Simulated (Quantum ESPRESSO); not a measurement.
# TiAs (P6_3/mmc) in Quantum ESPRESSO: notebook

One crystal, TiAs, is run at these levels: PBEsol, PBEsol+D3; tasks: relaxation of cell and atoms.

All numbers are computed with Quantum ESPRESSO 7.5; they aren't measurements. Logs are shortened: lines on timing, memory, paths and dates and some standing lists are left out, and cuts for length are marked.

**1. The structure**

It takes space group P6_3/mmc (No. 194, hexagonal). The conventional cell has a = 3.680 Å, b = 3.680 Å, c = 6.024 Å, α = 90.00°, β = 90.00°, γ = 120.00°. As (site symmetry -6m2) has 6 Ti at 2.60 Å as nearest neighbours. Ti (site symmetry -3m) has 6 As at 2.60 Å as nearest neighbours.

The cell is a database's computed one.

**2. Relaxation of cell and atoms, PBEsol**

The input, run.py:

```python
import numpy as np
from ase.calculators.espresso import Espresso, EspressoProfile
import spglib
from ase import Atoms
from ase.io import read

atoms = read('TiAs.cif')
cell, pos, num = spglib.standardize_cell((atoms.cell[:], atoms.get_scaled_positions(), atoms.numbers), to_primitive=True, symprec=1e-4)
atoms = Atoms(numbers=num, cell=cell, scaled_positions=pos, pbc=True)

input_data = {
    'control': {'calculation': 'scf', 'prefix': 'pwscf', 'outdir': './tmp', 'tprnfor': True, 'tstress': True, 'disk_io': 'low'},
    'system': {'ecutwfc': 45.0, 'ecutrho': 360.0, 'nbnd': 25, 'occupations': 'smearing', 'smearing': 'fd', 'degauss': 0.00367493},
    'electrons': {'conv_thr': 8e-10, 'electron_maxstep': 120, 'mixing_beta': 0.5},
}
pseudopotentials = {'As': 'as_pbesol_v1.uspp.F.UPF', 'Ti': 'ti_pbesol_v1.4.uspp.F.UPF'}
profile = EspressoProfile(command='mpirun -n 2 pw.x -nk 2', pseudo_dir='pseudo')
dft = Espresso(profile=profile, input_data=input_data, pseudopotentials=pseudopotentials, kpts=(8, 8, 5), koffset=(0, 0, 0))
atoms.calc = dft

from ase.optimize import LBFGS
from ase.filters import FrechetCellFilter
done = LBFGS(FrechetCellFilter(atoms), trajectory='opt.traj').run(fmax=0.02, steps=30)
print('converged', done)
print('cell (A)', np.round(atoms.cell.cellpar(), 5))
print(f'energy {atoms.get_potential_energy():.8f} eV')
print('forces (eV/A)')
print(np.round(atoms.get_forces(), 6))
print('stress (eV/A^3, Voigt)')
print(np.round(atoms.get_stress(), 8))
print(f'Fermi level {dft.get_fermi_level():.4f} eV')
```

The input, TiAs.cif:

```cif
data_TiAs
_cell_length_a 3.68018750
_cell_length_b 3.68018750
_cell_length_c 6.02366704
_cell_angle_alpha 90.00000000
_cell_angle_beta 90.00000000
_cell_angle_gamma 120.00000000
_space_group_name_H-M_alt 'P6_3/mmc'
_space_group_name_Hall '-P 6c 2c'
_space_group_IT_number 194
loop_
_space_group_symop_operation_xyz
'x,y,z'
'-x,-y,-z'
'x-y,x,z+1/2'
'-x+y,-x,-z+1/2'
'-y,x-y,z'
'y,-x+y,-z'
'-x,-y,z+1/2'
'x,y,-z+1/2'
'-x+y,-x,z'
'x-y,x,-z'
'y,-x+y,z+1/2'
'-y,x-y,-z+1/2'
'-y,-x,-z+1/2'
'y,x,z+1/2'
'-x,-x+y,-z'
'x,x-y,z'
'-x+y,y,-z+1/2'
'x-y,-y,z+1/2'
'y,x,-z'
'-y,-x,z'
'x,x-y,-z+1/2'
'-x,-x+y,z+1/2'
'x-y,-y,-z'
'-x+y,y,z'
loop_
_atom_site_label
_atom_site_type_symbol
_atom_site_symmetry_multiplicity
_atom_site_Wyckoff_symbol
_atom_site_fract_x
_atom_site_fract_y
_atom_site_fract_z
_atom_site_occupancy
As1 As 2 c 0.3333333333 0.6666666667 0.2500000000 1
Ti1 Ti 2 a 0.0000000000 0.0000000000 0.0000000000 1
```

Potentials or basis: GBRV 1.5 PBEsol.

Launch:

```sh
$ OMP_NUM_THREADS=1 python run.py
```

The program printed:

```text
Step          Energy          fmax
LBFGS:    0    -4333.914915        0.410210
LBFGS:    1    -4333.920055        0.364588
LBFGS:    2    -4333.936228        0.190147
LBFGS:    3    -4333.936743        0.170505
LBFGS:    4    -4333.941077        0.096448
LBFGS:    5    -4333.943730        0.083629
LBFGS:    6    -4333.944982        0.031988
LBFGS:    7    -4333.945091        0.008244
converged True
cell (A) [  3.59782   3.59782   6.11425  90.       90.      120.     ]
energy -4333.94509118 eV
forces (eV/A)
[[ 0.  0. -0.]
 [-0. -0. -0.]
 [ 0.  0.  0.]
 [ 0.  0.  0.]]
stress (eV/A^3, Voigt)
[0.00027177 0.00027177 0.00048111 0.         0.         0.        ]
Fermi level 11.6998 eV
```

espresso.pwi:

```text
&CONTROL
   calculation      = 'scf'
   tstress          = .true.
   tprnfor          = .true.
   outdir           = './tmp'
   prefix           = 'pwscf'
   disk_io          = 'low'
   pseudo_dir       = 'pseudo'
/
&SYSTEM
   nbnd             = 25
   ecutwfc          = 45.0
   ecutrho          = 360.0
   occupations      = 'smearing'
   degauss          = 0.00367493
   smearing         = 'fd'
   ntyp             = 2
   nat              = 4
   ibrav            = 0
/
&ELECTRONS
   electron_maxstep = 120
   conv_thr         = 8e-10
   mixing_beta      = 0.5
/
&IONS
/
&CELL
/
&FCP
/
&RISM
/
ATOMIC_SPECIES
As 74.921595 as_pbesol_v1.uspp.F.UPF
Ti 47.867 ti_pbesol_v1.4.uspp.F.UPF

K_POINTS automatic
8 8 5  0 0 0

CELL_PARAMETERS angstrom
3.59781949985241 0.00000000000000 0.00000000000000
-1.79890974992621 3.11580308510318 0.00000000000000
0.00000000000000 0.00000000000000 6.11424999085264

ATOMIC_POSITIONS angstrom
As -0.0000000000 2.0772020567 1.5285624977  
As 1.7989097499 1.0386010284 4.5856874931  
Ti 0.0000000000 0.0000000000 0.0000000000  
Ti 0.0000000000 0.0000000000 3.0571249954
```

espresso.pwo:

```text
This program is part of the open-source Quantum ESPRESSO suite
     for quantum simulation of materials; please cite
         "P. Giannozzi et al., J. Phys.:Condens. Matter 21 395502 (2009);
         "P. Giannozzi et al., J. Phys.:Condens. Matter 29 465901 (2017);
         "P. Giannozzi et al., J. Chem. Phys. 152 154105 (2020);
     in publications or presentations arising from this work. More details at

Warning: card &CELL ignored
Warning: card &FCP ignored
Warning: card &RISM ignored

     Message from routine setup:
     using ibrav=0 with symmetry is DISCOURAGED, use correct ibrav instead

     K-points division:     npool     =       2
     Subspace diagonalization in iterative solution of the eigenvalue problem:
     a serial algorithm will be used

     G-vector sticks info
     --------------------
     sticks:   dense  smooth     PW     G-vecs:    dense   smooth      PW
     Sum        1159     583    163                53379    18919    3069

     Using Slab Decomposition

     bravais-lattice index     =            0
     lattice parameter (alat)  =       6.7989  a.u.
     unit-cell volume          =     462.5399 (a.u.)^3
     number of atoms/cell      =            4
     number of atomic types    =            2
     number of electrons       =        34.00
     number of Kohn-Sham states=           25
     kinetic-energy cutoff     =      45.0000  Ry
     charge density cutoff     =     360.0000  Ry
     scf convergence threshold =      8.0E-10
     mixing beta               =       0.5000
     number of iterations used =            8  plain     mixing
     Exchange-correlation= SLA  PW   PSX  PSC
                           (   1   4  10   8   0   0   0)

     celldm(1)=   6.798894  celldm(2)=   0.000000  celldm(3)=   0.000000
     celldm(4)=   0.000000  celldm(5)=   0.000000  celldm(6)=   0.000000

     crystal axes: (cart. coord. in units of alat)
               a(1) = (   1.000000   0.000000   0.000000 )
               a(2) = (  -0.500000   0.866025   0.000000 )
               a(3) = (   0.000000   0.000000   1.699432 )

     reciprocal axes: (cart. coord. in units 2 pi/alat)
               b(1) = (  1.000000  0.577350 -0.000000 )
               b(2) = (  0.000000  1.154701  0.000000 )
               b(3) = (  0.000000 -0.000000  0.588432 )

     PseudoPot. # 1 for As read from file:
     as_pbesol_v1.uspp.F.UPF
     Pseudo is Ultrasoft + core correction, Zval =  5.0
     Generated by new atomic code, or converted to UPF format
     Using radial grid of  875 points,  6 beta functions with:
                l(1) =   0
                l(2) =   0
                l(3) =   1
                l(4) =   1
                l(5) =   2
                l(6) =   2
     Q(r) pseudized with  8 coefficients,  rinner =    1.300   1.300   1.300
                                                       1.300   1.300

     PseudoPot. # 2 for Ti read from file:
     ti_pbesol_v1.4.uspp.F.UPF
     Pseudo is Ultrasoft + core correction, Zval = 12.0
     Generated by new atomic code, or converted to UPF format
     Using radial grid of  851 points,  6 beta functions with:
                l(1) =   0
                l(2) =   0
                l(3) =   1
                l(4) =   1
                l(5) =   2
                l(6) =   2
     Q(r) pseudized with  6 coefficients,  rinner =    1.000   1.000   1.000
                                                       1.000   1.000

     atomic species   valence    mass     pseudopotential
     As                5.00    74.92159     As( 1.00)
     Ti               12.00    47.86700     Ti( 1.00)

     24 Sym. Ops., with inversion, found (12 have fractional translation)

   Cartesian axes

     site n.     atom                  positions (alat units)
         1        As     tau(   1) = (  -0.0000000   0.5773503   0.4248580  )
         2        As     tau(   2) = (   0.5000000   0.2886751   1.2745741  )
         3        Ti     tau(   3) = (   0.0000000   0.0000000   0.0000000  )
         4        Ti     tau(   4) = (   0.0000000   0.0000000   0.8497161  )

     number of k points=    30  Fermi-Dirac smearing, width (Ry)=  0.0037
                       cart. coord. in units 2pi/alat
        k(    1) = (   0.0000000   0.0000000   0.0000000), wk =   0.0062500
        k(    2) = (   0.0000000   0.0000000   0.1176864), wk =   0.0125000
        k(    3) = (   0.0000000   0.0000000   0.2353727), wk =   0.0125000
        k(    4) = (   0.0000000   0.1443376   0.0000000), wk =   0.0375000
        k(    5) = (   0.0000000   0.1443376   0.1176864), wk =   0.0750000
        k(    6) = (   0.0000000   0.1443376   0.2353727), wk =   0.0750000
[... 22 lines left out ...]
        k(   29) = (   0.2500000   0.5773503   0.1176864), wk =   0.0750000
        k(   30) = (   0.2500000   0.5773503   0.2353727), wk =   0.0750000

     Dense  grid:    53379 G-vectors     FFT dimensions: (  45,  45,  72)

     Smooth grid:    18919 G-vectors     FFT dimensions: (  30,  30,  50)

     Check: negative core charge=   -0.000004

     Initial potential from superposition of free atoms

     starting charge      31.9995, renormalised to      34.0000

     negative rho (up, down):  1.378E-03 0.000E+00
     Starting wfcs are   28 randomized atomic wfcs

     Self-consistent Calculation

     iteration #  1     ecut=    45.00 Ry     beta= 0.50
     Davidson diagonalization with overlap
     ethr =  1.00E-02,  avg # of iterations =  3.2

     negative rho (up, down):  1.745E-03 0.000E+00

     total energy              =    -318.25535930 Ry
     estimated scf accuracy    <       0.72915975 Ry

     iteration #  2     ecut=    45.00 Ry     beta= 0.50
     Davidson diagonalization with overlap
     ethr =  2.14E-03,  avg # of iterations =  4.1
[... 78 lines left out ...]
     iteration # 11     ecut=    45.00 Ry     beta= 0.50
     Davidson diagonalization with overlap
     ethr =  4.22E-12,  avg # of iterations =  2.0

     negative rho (up, down):  1.003E-03 0.000E+00

     End of self-consistent calculation

          k = 0.0000 0.0000 0.0000 (  2371 PWs)   bands (ev):

   -45.3102 -45.2857 -21.7201 -21.7201 -21.7155 -21.6928 -21.6928 -21.4583
    -1.2339   0.8383   5.5450   8.9869   8.9869  10.3115  11.5982  11.5982
    11.6618  11.6618  12.3248  12.8072  12.8072  13.2332  13.2332  14.6981
    17.2681

          k = 0.0000 0.0000 0.1177 (  2359 PWs)   bands (ev):

   -45.3078 -45.2880 -21.7175 -21.7175 -21.6954 -21.6954 -21.6914 -21.4833
    -1.0940   0.5321   6.0599   9.1279   9.1279   9.9459  11.0518  11.0518
    11.6990  11.6990  12.1823  12.7298  12.7298  13.8937  13.8937  14.1462
    16.9859
[... 64 lines left out ...]
          k = 0.0000 0.4330 0.2354 (  2367 PWs)   bands (ev):

   -45.2961 -45.2887 -21.7796 -21.7677 -21.7266 -21.7171 -21.6119 -21.5356
     0.5706   0.7963   6.5489   6.7722   8.8905   9.1393   9.3421   9.7866
    10.9788  11.5521  12.7215  12.8663  13.4361  13.6445  14.5029  15.1040
    15.4846

          k = 0.0000-0.5774 0.0000 (  2364 PWs)   bands (ev):

   -45.3035 -45.2794 -21.8051 -21.7649 -21.7402 -21.7088 -21.6928 -21.4478
     0.8174   1.0025   5.8618   7.8418   8.0569   8.6459   8.8428  10.1617
    10.5091  12.0934  12.7943  12.9695  13.2919  13.3344  13.8473  14.8987
    15.9977

          k = 0.0000-0.5774 0.1177 (  2370 PWs)   bands (ev):

   -45.3012 -45.2817 -21.8013 -21.7687 -21.7372 -21.7118 -21.6698 -21.4716
     0.8433   0.9930   5.9077   7.1389   8.6771   8.7222   8.9512  10.2411
    10.3922  11.9818  12.9946  13.0641  13.3256  13.4183  13.7469  15.0579
    15.7313

          k = 0.0000-0.5774 0.2354 (  2360 PWs)   bands (ev):

   -45.2952 -45.2877 -21.7912 -21.7788 -21.7294 -21.7197 -21.6092 -21.5335
     0.9030   0.9601   6.0911   6.4941   8.9086   8.9961   9.2623   9.7294
    10.9631  11.5929  13.0599  13.1320  13.4147  13.5506  14.1471  15.2350
    15.5229

          k = 0.1250 0.2165 0.0000 (  2361 PWs)   bands (ev):

   -45.3075 -45.2832 -21.7526 -21.7295 -21.7203 -21.7065 -21.7004 -21.4541
    -0.6314   0.9445   6.2904   8.3349   8.8710   9.3031   9.9008  10.1471
    10.8306  12.1238  12.6031  12.9699  13.1473  13.4904  14.6024  14.9497
    15.7338
[... 92 lines left out ...]
          k = 0.2500 0.5774 0.2354 (  2357 PWs)   bands (ev):

   -45.2945 -45.2871 -21.7764 -21.7646 -21.7545 -21.7437 -21.6073 -21.5319
     1.0800   1.0838   6.6960   6.8892   7.8588   8.3773   8.8744   8.8770
    11.8076  11.8848  12.7812  13.1305  13.2803  13.5489  13.7350  14.1950
    16.2605

     the Fermi energy is    11.6998 ev

!    total energy              =    -318.53911676 Ry
     estimated scf accuracy    <          2.1E-10 Ry
     smearing contrib. (-TS)   =      -0.00251968 Ry
     internal energy E=F+TS    =    -318.53659708 Ry

     The total energy is F=E-TS. E is the sum of the following terms:
     one-electron contribution =     -97.17344220 Ry
     hartree contribution      =      61.63924111 Ry
     xc contribution           =     -98.65790104 Ry
     ewald contribution        =    -184.34449495 Ry

     convergence has been achieved in  11 iterations

     negative rho (up, down):  1.003E-03 0.000E+00

     Forces acting on atoms (cartesian axes, Ry/au):

     atom    1 type  1   force =     0.00000000    0.00000000   -0.00000000
     atom    2 type  1   force =    -0.00000000   -0.00000000   -0.00000000
     atom    3 type  2   force =     0.00000000    0.00000000    0.00000000
     atom    4 type  2   force =     0.00000000    0.00000000    0.00000000

     Total force =     0.000000     Total SCF correction =     0.000000

     Computing stress (Cartesian axis) and pressure

     negative rho (up, down):  1.003E-03 0.000E+00
          total   stress  (Ry/bohr**3)                   (kbar)     P=       -0.55
  -0.00000296  -0.00000000  -0.00000000           -0.44       -0.00       -0.00
  -0.00000000  -0.00000296  -0.00000000           -0.00       -0.44       -0.00
  -0.00000000  -0.00000000  -0.00000524           -0.00       -0.00       -0.77

=------------------------------------------------------------------------------=
   JOB DONE.
=------------------------------------------------------------------------------=
```

It took 3.5 min on 2 MPI ranks of Arm Neoverse V1, shared host; peak memory 0.32 GiB.

What came out:

| Property | Result |
| --- | --- |
| Free energy | -4333.9455 eV |
| Relaxed volume | 17.14 Å³/atom |
| Relaxed cell | a = 3.598 Å, b = 3.598 Å, c = 6.114 Å, α = 90.00°, β = 90.00°, γ = 120.00° |
| Space group after relaxing (to 0.05 Å) | P6_3/mmc (No. 194) |
| Energy gained by relaxing | 7.5 meV/atom |
| Ionic steps | 8 |
| Pressure after relaxing | -0.1 GPa |
| Band gap on the k mesh | none (metal or under the smearing width) |

Step by step:
| step | energy change (eV) | largest force (eV/Å) | pressure (GPa) | volume (Å³) |
| --- | --- | --- | --- | --- |
| 1 | 0.0000 | 0.0000 | -3.16 | 70.65 |
| 2 | -0.0051 | 0.0000 | -2.74 | 70.39 |
| 3 | -0.0213 | 0.0000 | 0.41 | 68.59 |
| 4 | -0.0218 | 0.0000 | 0.27 | 68.65 |
| 5 | -0.0262 | 0.0000 | -0.51 | 68.97 |
| 6 | -0.0288 | 0.0000 | -0.63 | 68.94 |
| 7 | -0.0301 | 0.0000 | -0.30 | 68.68 |
| 8 | -0.0302 | 0.0000 | -0.05 | 68.54 |

Final structure:
```
As Ti
1.0
     3.59782    0.00000    0.00000
    -1.79891    3.11580    0.00000
     0.00000    0.00000    6.11425
As Ti
2 2
Cartesian
  0.0000 2.0772 1.5286
  1.7989 1.0386 4.5857
  0.0000 0.0000 0.0000
  0.0000 0.0000 3.0571
```

**3. Relaxation of cell and atoms, PBEsol+D3**

Changes to run.py since step 2:

```diff
@@ -12,3 +12,3 @@
     'control': {'calculation': 'scf', 'prefix': 'pwscf', 'outdir': './tmp', 'tprnfor': True, 'tstress': True, 'disk_io': 'low'},
-    'system': {'ecutwfc': 45.0, 'ecutrho': 360.0, 'nbnd': 25, 'occupations': 'smearing', 'smearing': 'fd', 'degauss': 0.00367493},
+    'system': {'ecutwfc': 45.0, 'ecutrho': 360.0, 'nbnd': 25, 'occupations': 'smearing', 'smearing': 'fd', 'degauss': 0.00367493, 'vdw_corr': 'grimme-d3', 'dftd3_version': 3},
     'electrons': {'conv_thr': 8e-10, 'electron_maxstep': 120, 'mixing_beta': 0.5},
@@ -20,5 +20,5 @@
 
-from ase.optimize import LBFGS
+from ase.optimize import BFGS
 from ase.filters import FrechetCellFilter
-done = LBFGS(FrechetCellFilter(atoms), trajectory='opt.traj').run(fmax=0.02, steps=30)
+done = BFGS(FrechetCellFilter(atoms), trajectory='opt.traj').run(fmax=0.02, steps=30)
 print('converged', done)
```

TiAs.cif is that of step 2.

Potentials or basis: GBRV 1.5 PBEsol.

Launch:

```sh
$ OMP_NUM_THREADS=1 python run.py
```

It took 4.4 min on 2 MPI ranks of Arm Neoverse V1, shared host; peak memory 0.34 GiB.

The run converged. Its results:

| Quantity | Value |
| --- | --- |
| Free energy | -4335.0550 eV |
| Relaxed volume | 16.77 Å³/atom |
| Relaxed cell | a = 3.568 Å, b = 3.568 Å, c = 6.087 Å, α = 90.00°, β = 90.00°, γ = 120.00° |
| Space group after relaxing (to 0.05 Å) | P6_3/mmc (No. 194) |
| Energy gained by relaxing | 17.9 meV/atom |
| Ionic steps | 10 |
| Pressure after relaxing | 0.0 GPa |
| Band gap on the k mesh | none (metal or under the smearing width) |

Step by step:
```tsv
step	energy change (eV)	largest force (eV/Å)	pressure (GPa)	volume (Å³)
1	0.0000	0.0000	-5.60	70.65
2	-0.0154	0.0000	-4.89	70.19
3	-0.0603	0.0000	0.53	67.15
4	-0.0611	0.0000	0.13	67.35
5	-0.0623	0.0000	-0.26	67.52
6	-0.0653	0.0000	-0.78	67.72
7	-0.0688	0.0000	-0.97	67.71
8	-0.0711	0.0000	-0.59	67.41
9	-0.0716	0.0000	-0.14	67.16
10	-0.0716	0.0000	-0.01	67.10
```

Final structure:
```yaml
crystal:
  lattice:
    - [3.56776, 0.00000, 0.00000]
    - [-1.78388, 3.08977, 0.00000]
    - [0.00000, 0.00000, 6.08697]
  atoms:
    - { symbol: As, position: [0.33333, 0.66667, 0.25000] }
    - { symbol: As, position: [0.66667, 0.33333, 0.75000] }
    - { symbol: Ti, position: [0.00000, 0.00000, 0.00000] }
    - { symbol: Ti, position: [0.00000, 0.00000, 0.50000] }
```

Levels at points of the mesh, in eV from the Fermi level:
```
            k point  band 13  band 14  band 15  band 16  band 17  band 18  band 19  band 20  band 21  band 22
 (0.00, 0.00, 0.00)    -2.73    -1.43    -0.09    -0.09    -0.03    -0.03     0.65     1.19     1.19     1.58
(0.00, -0.50, 0.00)    -3.71    -3.07    -2.89    -1.58    -1.15     0.39     1.13     1.33     1.68     1.70
```

Caveat: pairwise dispersion overbinds metals, which lowers pressure and volume.
